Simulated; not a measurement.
A relaxation computed with an electronic-structure code, from input to last step.

```yaml
crystal:
  lattice:
    - [1.5173981274, 0.8760702173, 5.8350819576]
    - [-1.5173981274, 0.8760702173, 5.8350819576]
    - [0.0, -1.7521404346, 5.8350819576]
  atoms:
    - { symbol: Al, position: [0.8070510711, 0.8070510711, 0.8070510711] }
    - { symbol: Al, position: [0.3068118166, 0.3068118166, 0.3068118166] }
    - { symbol: O, position: [0.9718033348, 0.9718033348, 0.9718033348] }
    - { symbol: O, position: [0.4178720002, 0.4178720002, 0.4178720002] }
    - { symbol: O, position: [0.1934607572, 0.1934607572, 0.1934607572] }
basis:
  ecutwfc: 420
kpoints:
  mp_grid: { grid: [12, 12, 12] }
hamiltonian:
  xc: lda
scf:
  occupations: { method: gaussian, width: 0.02 }
output:
  forces: true
  stress: true
  eigenvalues: true
  write_density: true
  write_potential: true
  elf: true
  volumetric_format: npy
relax:
  adjacent_minimum: "off"
  f_tol: 0.005
  max_steps: 50
  cell: { stress_tol: 0.05 }
```

```bash
dft run input.yaml --threads 1 --pin off --max-ram 2560MiB --backend cpu --events-out ev --progress --plain --runs-dir out
```

These are results of DFT LDA, scalar-relativistic, plane waves, PAW, not measurements.

Of 9 frames 9 are shown, positions in Å and forces in eV/Å; the SCF threshold varies from step to step. Steps run on the plane waves of an earlier cell, with a Pulay correction in the pressure. The basis is chosen afresh for the last frame, the zero of the energies, and at times for earlier ones too; energy and pressure step there, also at an unchanged geometry. Here that happened at step 7 (2 meV/atom, -0.5 GPa); the frames before carry an error of that size.

```xyz
5
Lattice="1.5174 0.8761 5.8351 -1.5174 0.8761 5.8351 0.0000 -1.7521 5.8351" Properties=species:S:1:pos:R:3:forces:R:3 pbc="T T T" step=1 free_energy_over_end_meV_per_atom=16.43 pressure_GPa=-10.88
Al    0.0000    0.0000   14.1276    0.0000    0.0000    0.0023
Al    0.0000    0.0000    5.3708    0.0000    0.0000    0.0056
O     0.0000    0.0000   17.0117    0.0000    0.0000    0.0100
O     0.0000    0.0000    7.3150    0.0000    0.0000    0.0625
O     0.0000    0.0000    3.3866    0.0000    0.0000   -0.0805
5
Lattice="1.5079 0.8706 5.7697 -1.5079 0.8706 5.7697 0.0000 -1.7411 5.7697" Properties=species:S:1:pos:R:3:forces:R:3 pbc="T T T" step=2 free_energy_over_end_meV_per_atom=3.46 pressure_GPa=-5.86
Al    0.0000    0.0000   13.9692    0.0000    0.0000    0.0216
Al    0.0000    0.0000    5.3104    0.0000    0.0000   -0.0153
O     0.0000    0.0000   16.8201    0.0000    0.0000    0.0187
O     0.0000    0.0000    7.2359    0.0000    0.0000   -0.0400
O     0.0000    0.0000    3.3467    0.0000    0.0000    0.0151
5
Lattice="1.4943 0.8627 5.7174 -1.4943 0.8627 5.7174 0.0000 -1.7255 5.7174" Properties=species:S:1:pos:R:3:forces:R:3 pbc="T T T" step=3 free_energy_over_end_meV_per_atom=-2.49 pressure_GPa=0.44
Al    0.0000    0.0000   13.8440    0.0000    0.0000   -0.0230
Al    0.0000    0.0000    5.2610    0.0000    0.0000   -0.0024
O     0.0000    0.0000   16.6674    0.0000    0.0000    0.0108
O     0.0000    0.0000    7.1658    0.0000    0.0000    0.0540
O     0.0000    0.0000    3.3212    0.0000    0.0000   -0.0394
5
Lattice="1.4953 0.8633 5.7213 -1.4953 0.8633 5.7213 0.0000 -1.7266 5.7213" Properties=species:S:1:pos:R:3:forces:R:3 pbc="T T T" step=4 free_energy_over_end_meV_per_atom=-2.41 pressure_GPa=-0.01
Al    0.0000    0.0000   13.8525    0.0000    0.0000   -0.0047
Al    0.0000    0.0000    5.2649    0.0000    0.0000   -0.0116
O     0.0000    0.0000   16.6797    0.0000    0.0000    0.0060
O     0.0000    0.0000    7.1724    0.0000    0.0000    0.0037
O     0.0000    0.0000    3.3216    0.0000    0.0000    0.0067
5
Lattice="1.4951 0.8632 5.7225 -1.4951 0.8632 5.7225 0.0000 -1.7263 5.7225" Properties=species:S:1:pos:R:3:forces:R:3 pbc="T T T" step=5 free_energy_over_end_meV_per_atom=-2.42 pressure_GPa=0.00
Al    0.0000    0.0000   13.8544    0.0000    0.0000    0.0072
Al    0.0000    0.0000    5.2646    0.0000    0.0000   -0.0012
O     0.0000    0.0000   16.6843    0.0000    0.0000    0.0056
O     0.0000    0.0000    7.1745    0.0000    0.0000   -0.0070
O     0.0000    0.0000    3.3231    0.0000    0.0000   -0.0047
5
Lattice="1.4951 0.8632 5.7223 -1.4951 0.8632 5.7223 0.0000 -1.7264 5.7223" Properties=species:S:1:pos:R:3:forces:R:3 pbc="T T T" step=6 free_energy_over_end_meV_per_atom=-2.42 pressure_GPa=0.00
Al    0.0000    0.0000   13.8541    0.0000    0.0000    0.0010
Al    0.0000    0.0000    5.2645    0.0000    0.0000   -0.0007
O     0.0000    0.0000   16.6839    0.0000    0.0000    0.0004
O     0.0000    0.0000    7.1740    0.0000    0.0000   -0.0001
O     0.0000    0.0000    3.3228    0.0000    0.0000   -0.0005
5
Lattice="1.4951 0.8632 5.7223 -1.4951 0.8632 5.7223 0.0000 -1.7264 5.7223" Properties=species:S:1:pos:R:3:forces:R:3 pbc="T T T" step=7 free_energy_over_end_meV_per_atom=0.03 pressure_GPa=-0.50
Al    0.0000    0.0000   13.8541    0.0000    0.0000    0.0012
Al    0.0000    0.0000    5.2645    0.0000    0.0000   -0.0006
O     0.0000    0.0000   16.6839    0.0000    0.0000    0.0004
O     0.0000    0.0000    7.1740    0.0000    0.0000    0.0000
O     0.0000    0.0000    3.3228    0.0000    0.0000   -0.0010
5
Lattice="1.4941 0.8626 5.7180 -1.4941 0.8626 5.7180 0.0000 -1.7253 5.7180" Properties=species:S:1:pos:R:3:forces:R:3 pbc="T T T" step=8 free_energy_over_end_meV_per_atom=-0.13 pressure_GPa=-0.01
Al    0.0000    0.0000   13.8438    0.0000    0.0000   -0.0002
Al    0.0000    0.0000    5.2605    0.0000    0.0000    0.0001
O     0.0000    0.0000   16.6714    0.0000    0.0000    0.0003
O     0.0000    0.0000    7.1686    0.0000    0.0000    0.0000
O     0.0000    0.0000    3.3205    0.0000    0.0000   -0.0002
5
Lattice="1.4941 0.8626 5.7180 -1.4941 0.8626 5.7180 0.0000 -1.7253 5.7180" Properties=species:S:1:pos:R:3:forces:R:3 pbc="T T T" step=9 free_energy_over_end_meV_per_atom=0.00 pressure_GPa=-0.02
Al    0.0000    0.0000   13.8438    0.0000    0.0000   -0.0001
Al    0.0000    0.0000    5.2605    0.0000    0.0000    0.0001
O     0.0000    0.0000   16.6714    0.0000    0.0000    0.0002
O     0.0000    0.0000    7.1686    0.0000    0.0000    0.0000
O     0.0000    0.0000    3.3205    0.0000    0.0000   -0.0002
```

Time: 3.9 min on 1 thread of Intel(R) Xeon(R) Processor @ 2.50GHz (Skylake/Cascade Lake) (shared host), peak memory 0.48 GiB.